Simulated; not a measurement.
# CoPtO2 (R-3m): a series of runs

Runs on CoPtO2. Level: PBE. Tasks: single point.

Everything below comes from runs of the program. Logs are shortened: lines on timing, memory, paths and dates and some standing lists are left out, and cuts for length are marked.

**1. The structure**

It takes space group R-3m (No. 166, trigonal). Conventional cell: a = 2.825 Å, b = 2.825 Å, c = 17.818 Å, α = 90.00°, β = 90.00°, γ = 120.00°. Pt (site symmetry -3m) has 2 O at 2.00 Å as nearest neighbours. Co (site symmetry -3m) has 6 O at 1.90 Å as nearest neighbours. Around O (site symmetry 3m) lie 3 Co at 1.90 Å and 1 Pt at 2.00 Å.

The cell is a database's computed one.

**2. Single point, PBE**

Input file input.yaml:

```yaml
crystal:
  lattice:
    - [1.4122699173, 0.8153744169, 5.9393891094]
    - [-1.4122699173, 0.8153744169, 5.9393891094]
    - [0.0, -1.6307488338, 5.9393891094]
  atoms:
    - { symbol: Pt, position: [0.0, 0.0, 0.0] }
    - { symbol: Co, position: [0.5, 0.5, 0.5] }
    - { symbol: O, position: [0.11224403, 0.11224403, 0.11224403] }
    - { symbol: O, position: [0.88775597, 0.88775597, 0.88775597] }
hamiltonian:
  xc: pbe
  pseudopotentials: { kind: paw }
kpoints:
  mp_grid: { grid: [11, 11, 11] }
scf:
  occupations: { method: fermi_dirac, width: 0.05 }
output:
  forces: true
  stress: true
  eigenvalues: true
  write_density: true
  write_potential: true
  elf: true
  volumetric_format: npy
```

Potentials or basis: built-in PAW.

The run is started by

```
dft run input.yaml --threads 2 --pin off --max-ram 5632MiB --backend cpu --events-out ev --progress --plain --runs-dir out
```

The program printed:

```text
Warning: RAYON_NUM_THREADS=2 ignored (pool sized by the plan → 2); use --threads N
basis.fft_grid_basis auto: the FFT boxes are laid along the combinations [[1, -1, 0], [0, 1, 0], [0, -1, 1]] of the cell's own vectors, 2.825, 6.159 and 2.825 Å long. The dense box has 20×45×20 points. Along the cell's own vectors, as sized, it would have 45×45×45, 5.06 times as many. Of the 12 symmetry operations that the crystal satisfies within crystal.symmetry.tolerance (time reversal apart; of a slab, those that keep its plane) the dense box along the cell's own vectors carries 12, and the one as laid loses 8 of those. basis.fft_grid_basis: typed keeps the cell's own vectors: state it where this run's energies or levels are differenced outside the engine with another run's, or held beside a run that keeps those vectors. Those combinations have planes normal to reciprocal vector 3, as the cell's own vectors have. Each planar average written beside output.write_density, output.write_potential has a row for each plane of the box: 20. The volumetric files lie along those combinations, not along the cell's own vectors: a cube or XSF file states them, and fields.json those of NumPy files.
Engine: dft, aarch64-unknown-linux-gnu
Pseudopotentials: kind: paw
Pseudopotential: Pt, paw, valence charge 18, recommended cutoff 420 eV (normal), Pt.paw
Pseudopotential: Co, paw, valence charge 17, recommended cutoff 420 eV (normal), Co.paw
Pseudopotential: O, paw, valence charge 6, recommended cutoff 420 eV (normal), O.paw
Functional definition: PBE
  parameter kappa = 0.804
  parameter beta = 0.06672455060314922
  exchange = pbe_x(kappa = kappa, mu = beta*pi^2/3)
  correlation = pbe_c(beta = beta)
Crystal: 4 atoms, lattice volume = 41.036 Å³
Basis set: ecut = 420 eV, 805 PW (Γ), FFT grids on a1−a2, a2, −a2+a3, exchange–correlation on 40×90×40 points (8 copies of the dense FFT grid, shifted against one another)
Bands: 29, of which v1, the nominal top of the filled ones, is band 24 counted from 1 (23 counted from 0)
Symmetry: 12 space group operations
Space group: R-3m (ITA 166), of the structure as read, at distance tolerance 3.4e-5 Å
k-points: 146 of 1331
Non-local potential: Pt, projectors of the file, l = 0: 3, l = 1: 2, l = 2: 2, l = 3: 1
Non-local potential: Co, projectors of the file, l = 0: 3, l = 1: 2, l = 2: 3, l = 3: 1
Non-local potential: O, projectors of the file, l = 0: 2, l = 1: 2, l = 2: 1
PAW form: soft (Blöchl's): semilocal exchange-correlation on the pseudo side does not see the compensation charge
PAW one-centre angular grid: Pt, 590 points (default); XC on 64 Gauss nodes
PAW one-centre angular grid: Co, 590 points (default); XC on 64 Gauss nodes
PAW one-centre angular grid: O, 110 points (default); XC on 64 Gauss nodes
Initial density: superposition of atomic densities (neutral atoms: chi_scale 0, normalization atom), corrected by the library's trained network
Initial wavefunctions: pseudopotential atomic-orbital guess
Functional: x = pbe(κ = 0.804, μ = 0.2195149727645171), c = pbe(β = 0.06672455060314922)
SCF iter   1: F=—  HF=-18782.446858 eV  |F-HF|=—  |Δ(HF+E_count)|=         —  Δρ=6.24e-3  dr2=6.32e-3  ethr=1.77e-3  ⟨swp⟩=6.3  Hψ=16938  notcnv=0
preconditioner: auto → none  [insulator: Δε(μ)=0.234 eV  Ē_g=10.782 eV  σ=0.050 eV  W_gap=0.82  n_scr=16 (ndim 8)  ℏωp=32.3 eV  f_vac=0.005  D(μ)=0.27/eV (n_scr^D=2)  ε∞_Penn≈10.0]
SCF iter   2: F=—  HF=-18782.445987 eV  |F-HF|=—  |Δ(HF+E_count)|=   8.71e-4  Δρ=2.31e-3  dr2=8.72e-4  ethr=1.35e-5  ⟨swp⟩=2.1  Hψ=7976  notcnv=0
SCF iter   3: F=—  HF=-18782.445948 eV  |F-HF|=—  |Δ(HF+E_count)|=   3.87e-5  Δρ=3.44e-4  dr2=2.90e-5  ethr=1.85e-6  ⟨swp⟩=2.8  Hψ=7766  notcnv=0
SCF iter   4: F=—  HF=-18782.445890 eV  |F-HF|=—  |Δ(HF+E_count)|=   5.77e-5  Δρ=9.92e-5  dr2=1.87e-6  ethr=6.18e-8  ⟨swp⟩=2.0  Hψ=6174  notcnv=0
SCF iter   5: F=—  HF=-18782.445892 eV  |F-HF|=—  |Δ(HF+E_count)|=   1.33e-6  Δρ=1.94e-5  dr2=1.39e-7  ethr=3.98e-9  ⟨swp⟩=2.0  Hψ=6274  notcnv=0
SCF iter   6: F=-18782.445892 eV  HF=-18782.445892 eV  |F-HF|=1.40e-9  |Δ(HF+E_count)|=   1.94e-8  Δρ=3.34e-6  dr2=2.33e-9  ethr=2.13e-10  ⟨swp⟩=8.8  Hψ=25354  notcnv=0
SCF 1 converged in 6 iterations: F = -18782.445892 eV  dr2 = 2.33e-9
SCF converged after 6 iterations
Free energy (F): -18782.445892 eV
Harris-Foulkes:  -18782.445892 eV  (|F-HF|=1.40e-9)
Internal energy: -18782.442387 eV  (E = F + TS)
E sigma→0 (E₀):  -18782.444139 eV
Entropy (-TS):   -0.003505 eV (-0.876 meV/atom)
Fermi energy:    16.644389 eV
--- Per-component energies (eV) ---
  E_band       = -473.374501
  E_kinetic    = 1438.797020
  E_local      = -5687.258944  (includes V_loc(G=0)·N_el)
  E_nonlocal   = 752.091363
  E_hartree    = 2280.531318
  E_xc         = -566.575931
  E_vxc        = -694.176945  (∫ρ·V_xc dr)
  E_paw        = -11283.281001  (= ΣΔE_a)
  E_vpaw       = -843.895476  (= ΣTr[D̂ρ^β])
  E_aug_tail   = 0.005001  (compensation charges beyond the density's cutoff)
  E_ewald      = -5716.751213
  E_smearing   = -0.003505  (= −TS)
  E_closure    = -0.000000  (closes the sum)
  Σ components = -18782.445892   (vs F -18782.445892, Δ=0.00e0)
--- Forces (eV/Å), atoms counted from 1 ---
  atom   1  Pt     0.00000000    -0.00000000     0.00000000
  atom   2  Co     0.00000000     0.00000000    -0.00000000
  atom   3  O     -0.00000000    -0.00000000    -0.09617985
  atom   4  O     -0.00000000     0.00000000     0.09617985
  max |Σ_I F_I| component: 1.85e-17 eV/Å
--- Stress (GPa, compression-positive) ---
        6.340344       0.000000       0.000000
        0.000000       6.340344       0.000000
       -0.000000       0.000000       5.120229
  P = ⅓ Tr σ = 5.9336 GPa (59.336 kbar)
--- Band table (eV; the first three rows and the last of 146) ---
  k-point 0: bands = ["-82.0820", "-79.1306", "-42.4146", "-42.4146", "-42.3867", "-36.7110", "-35.9589", "-35.9589", "-5.0894", "-3.1541", "6.8731", "9.5407", "10.0099", "10.0099", "11.9683", "13.2232", "13.2232", "13.4356", "13.4356", "14.6411", "14.6411", "14.9877", "14.9877", "15.0527", "18.4578", "18.4578", "19.3505", "22.0889", "25.5453"]
  k-point 1: bands = ["-82.0807", "-79.1301", "-42.4208", "-42.4160", "-42.3858", "-36.7083", "-35.9821", "-35.9647", "-4.9924", "-3.1463", "6.9966", "9.7311", "9.7784", "10.0558", "12.1964", "12.7137", "12.9438", "13.3316", "13.6562", "14.5481", "14.6927", "14.9366", "15.1082", "15.1417", "18.2695", "18.3811", "19.4854", "22.5864", "25.7753"]
  k-point 2: bands = ["-82.0773", "-79.1284", "-42.4374", "-42.4200", "-42.3831", "-36.7009", "-36.0440", "-35.9801", "-4.7204", "-3.1288", "7.3259", "9.2407", "10.1798", "10.3020", "11.7458", "12.4366", "12.4539", "13.1501", "14.1134", "14.2266", "14.6957", "14.9493", "15.2932", "15.4894", "17.8884", "18.1950", "19.7513", "23.7604", "26.4074"]
  k-point 145: bands = ["-82.0807", "-79.1300", "-42.4208", "-42.4160", "-42.3857", "-36.7084", "-35.9821", "-35.9647", "-4.7508", "-3.5211", "8.5895", "9.0656", "9.9634", "10.1979", "10.5970", "12.0500", "12.3836", "13.3096", "13.6448", "14.7059", "14.7819", "15.5282", "15.8602", "15.8603", "17.8225", "17.9847", "20.6056", "21.6025", "25.7031"]
```

Run time: 5.5 s. Hardware: 2 threads of Arm Neoverse V2, shared host; peak memory 0.43 GiB.

What came out:

```yaml
Free_energy: -18782.4459 eV
Pressure: 5.9 GPa
Largest_force: 0.096 eV/Å
Band_gap_on_the_k_mesh: none (metal or under the smearing width)
```

Forces on the atoms (eV/Å):
```
Pt   0.000  0.000  0.000
Co   0.000  0.000  0.000
O    0.000  0.000 -0.096
O    0.000  0.000  0.096
```

Levels at points of the mesh, in eV from the Fermi level:
```csv
k point,band 20,band 21,band 22,band 23,band 24,band 25,band 26,band 27,band 28,band 29
"(0.00, 0.00, 0.00)",-2.00,-2.00,-1.66,-1.66,-1.59,1.81,1.81,2.71,5.44,8.90
```

Caveat: the pressure holds a Pulay correction of +0.7 GPa for the finite cutoff; an odd number of electrons without spin polarisation forces a metal; a magnetic or distorted state may lie lower; the run has no spin polarisation; semilocal functionals often make such compounds metallic where correlation or magnetic order opens a gap, which also shifts bond lengths.

**3. Single point, PBE, collinear spin, ferromagnetic start**

Edit input.yaml of step 2 so:

```diff
@@ -7,3 +7,3 @@
     - { symbol: Pt, position: [0.0, 0.0, 0.0] }
-    - { symbol: Co, position: [0.5, 0.5, 0.5] }
+    - { symbol: Co, position: [0.5, 0.5, 0.5], spin: 2.0 }
     - { symbol: O, position: [0.11224403, 0.11224403, 0.11224403] }
@@ -13,2 +13,4 @@
   pseudopotentials: { kind: paw }
+magnetization:
+  spin_polarized: true
 kpoints:
@@ -21,5 +23 @@
   eigenvalues: true
-  write_density: true
-  write_potential: true
-  elf: true
-  volumetric_format: npy
```

Potentials or basis: built-in PAW.

The run is started by

```
dft run input.yaml --threads 2 --pin off --max-ram 5632MiB --backend cpu --events-out ev --progress --plain --runs-dir out
```

The program printed:

```text
Warning: RAYON_NUM_THREADS=2 ignored (pool sized by the plan → 2); use --threads N
basis.fft_grid_basis auto: the FFT boxes are laid along the combinations [[1, 0, -1], [0, 1, -1], [0, 0, 1]] of the cell's own vectors, 2.825, 2.825 and 6.159 Å long. The dense box has 20×20×45 points. Along the cell's own vectors, as sized, it would have 45×45×45, 5.06 times as many. Of the 12 symmetry operations that the crystal satisfies within crystal.symmetry.tolerance (time reversal apart; of a slab, those that keep its plane) the dense box along the cell's own vectors carries 12, and the one as laid loses 8 of those. basis.fft_grid_basis: typed keeps the cell's own vectors: state it where this run's energies or levels are differenced outside the engine with another run's, or held beside a run that keeps those vectors.
[... 10 set-up lines as earlier in the session ...]
Crystal: 4 atoms, lattice volume = 41.036 Å³
Basis set: ecut = 420 eV, 805 PW (Γ), FFT grids on a1−a3, a2−a3, a3, exchange–correlation on 40×40×90 points (8 copies of the dense FFT grid, shifted against one another)
Bands: 30, of which v1, the nominal top of the filled ones, is band 24 counted from 1 (23 counted from 0)
[... 2 set-up lines as earlier in the session ...]
Magnetic group: BNS 166.97 (UNI 1327), of the structure as read, at distance tolerance 3.4e-5 Å
k-points: 146 of 1331
[... 7 set-up lines as earlier in the session ...]
[... 25 lines left out ...]
SCF converged after 14 iterations
Magnetization: -0.0000 μB (23.5000 up, 23.5000 down)
Absolute magnetization: 0.0000 μB (∫|ρ↑−ρ↓|, with the PAW one-centre terms)
Spin contamination: 0.0000 ħ² per cell (⟨S²⟩ above its minimum at these occupations)
Per-site moments (μB) at R_I (Å): [(-9.865664667208505e-10, 0.8249929496042441), (1.1000298647877036e-7, 0.7826291999317879), (-6.113339570235872e-7, 0.782629199931788), (-6.113339570110293e-7, 0.7826291999317879)]
Free energy (F): -18782.445892 eV
Harris-Foulkes:  -18782.445892 eV  (|F-HF|=1.75e-9)
Internal energy: -18782.442387 eV  (E = F + TS)
E sigma→0 (E₀):  -18782.444139 eV
Entropy (-TS):   -0.003504 eV (-0.876 meV/atom)
Fermi energy:    16.644377 eV
--- Per-component energies (eV) ---
  E_band       = -473.374513
  E_kinetic    = 1438.796703
  E_local      = -5687.261136  (includes V_loc(G=0)·N_el)
  E_nonlocal   = 752.092059
  E_hartree    = 2280.533356
  E_xc         = -566.575829
  E_vxc        = -694.176816  (∫ρ·V_xc dr)
  E_paw        = -11283.281327  (= ΣΔE_a)
  E_vpaw       = -843.895834  (= ΣTr[D̂ρ^β])
  E_aug_tail   = 0.005001  (compensation charges beyond the density's cutoff)
  E_ewald      = -5716.751213
  E_smearing   = -0.003504  (= −TS)
  E_closure    = -0.000000  (closes the sum)
  Σ components = -18782.445892   (vs F -18782.445892, Δ=0.00e0)
--- Forces (eV/Å), atoms counted from 1 ---
  atom   1  Pt    -0.00000000     0.00000000     0.00000000
  atom   2  Co     0.00000000    -0.00000000     0.00000000
  atom   3  O      0.00000000    -0.00000000    -0.09617006
  atom   4  O      0.00000000     0.00000000     0.09617006
  max |Σ_I F_I| component: 9.25e-18 eV/Å
--- Stress (GPa, compression-positive) ---
        6.340599       0.000000       0.000000
        0.000000       6.340599       0.000000
        0.000000       0.000000       5.120562
  P = ⅓ Tr σ = 5.9339 GPa (59.339 kbar)
--- Band table (eV; the first three rows and the last of 292) ---
  k-point 0 ↑: bands = ["-82.0821", "-79.1307", "-42.4146", "-42.4146", "-42.3867", "-36.7110", "-35.9589", "-35.9589", "-5.0894", "-3.1541", "6.8731", "9.5406", "10.0100", "10.0100", "11.9683", "13.2232", "13.2232", "13.4356", "13.4356", "14.6411", "14.6411", "14.9877", "14.9877", "15.0527", "18.4578", "18.4578", "19.3505", "22.0889", "25.5453", "28.1587"]
  k-point 1 ↑: bands = ["-82.0808", "-79.1301", "-42.4208", "-42.4161", "-42.3858", "-36.7083", "-35.9821", "-35.9647", "-4.9924", "-3.1463", "6.9966", "9.7311", "9.7784", "10.0559", "12.1965", "12.7137", "12.9438", "13.3316", "13.6562", "14.5481", "14.6927", "14.9366", "15.1082", "15.1417", "18.2695", "18.3811", "19.4854", "22.5864", "25.7753", "28.5677"]
  k-point 2 ↑: bands = ["-82.0773", "-79.1285", "-42.4374", "-42.4200", "-42.3832", "-36.7010", "-36.0440", "-35.9801", "-4.7203", "-3.1287", "7.3260", "9.2408", "10.1798", "10.3020", "11.7458", "12.4366", "12.4540", "13.1501", "14.1133", "14.2266", "14.6957", "14.9493", "15.2931", "15.4894", "17.8884", "18.1950", "19.7513", "23.7604", "26.4074", "29.5993"]
  k-point 145 ↓: bands = ["-82.0808", "-79.1301", "-42.4208", "-42.4161", "-42.3857", "-36.7084", "-35.9821", "-35.9647", "-4.7508", "-3.5211", "8.5895", "9.0656", "9.9634", "10.1979", "10.5971", "12.0500", "12.3837", "13.3096", "13.6448", "14.7059", "14.7819", "15.5282", "15.8602", "15.8603", "17.8225", "17.9847", "20.6057", "21.6025", "25.7031", "28.2979"]
```

Wall time 15 s (2 threads of Arm Neoverse V2, shared host); peak memory 0.53 GiB.

What came out:

- Free energy: -18782.4459 eV
- Pressure: 5.9 GPa
- Largest force: 0.096 eV/Å
- Band gap on the k mesh: none (metal or under the smearing width)
- Net moment: 0.00 μB per cell
- Absolute moment: 0.00 μB per cell

Forces on the atoms (eV/Å):
```
Pt   0.000  0.000  0.000
Co   0.000  0.000  0.000
O    0.000  0.000 -0.096
O    0.000  0.000  0.096
```

Caveat: the starting moments collapsed, and a magnetic state may lie lower; the pressure holds a Pulay correction of +0.7 GPa for the finite cutoff; semilocal functionals often make such compounds metallic where correlation or magnetic order opens a gap, which also shifts bond lengths; the starting moments weren't kept.

**4. Single point, PBE, collinear spin, random start**

Edit input.yaml of step 3 so:

```diff
@@ -7,3 +7,3 @@
     - { symbol: Pt, position: [0.0, 0.0, 0.0] }
-    - { symbol: Co, position: [0.5, 0.5, 0.5], spin: 2.0 }
+    - { symbol: Co, position: [0.5, 0.5, 0.5], spin: 0.19 }
     - { symbol: O, position: [0.11224403, 0.11224403, 0.11224403] }
@@ -23 +23,5 @@
   eigenvalues: true
+  write_density: true
+  write_potential: true
+  elf: true
+  volumetric_format: npy
```

The run is started by

```
dft run input.yaml --threads 2 --pin off --max-ram 5632MiB --backend cpu --events-out ev --progress --plain --runs-dir out
```

Wall time 18 s (2 threads of Arm Neoverse V2, shared host); peak memory 0.54 GiB.

It converged, with:

- Free energy: -18782.4459 eV
- Pressure: 5.9 GPa
- Largest force: 0.096 eV/Å
- Band gap on the k mesh: none (metal or under the smearing width)
- Net moment: 0.00 μB per cell
- Absolute moment: 0.00 μB per cell

Forces on the atoms (eV/Å):
```
Pt   0.000  0.000  0.000
Co   0.000  0.000  0.000
O    0.000  0.000 -0.096
O    0.000  0.000  0.096
```

Stress tensor (GPa, compression positive):
```
6.34 0.00 0.00
0.00 6.34 0.00
0.00 0.00 5.12
```

Levels at points of the mesh, in eV from the Fermi level:
Spin up:
```csv
k point,band 20,band 21,band 22,band 23,band 24,band 25,band 26,band 27,band 28,band 29
"(0.00, 0.00, 0.00)",-2.00,-2.00,-1.66,-1.66,-1.59,1.81,1.81,2.71,5.44,8.90
```
Spin down:
```
           k point  band 20  band 21  band 22  band 23  band 24  band 25  band 26  band 27  band 28  band 29
(0.00, 0.00, 0.00)    -2.00    -2.00    -1.66    -1.66    -1.59     1.81     1.81     2.71     5.44     8.90
```

Caveat: the pressure holds a Pulay correction of +0.7 GPa for the finite cutoff; semilocal functionals often make such compounds metallic where correlation or magnetic order opens a gap, which also shifts bond lengths; the starting moments weren't kept. Spin-orbit coupling is left out, which matters for the levels of Pt.
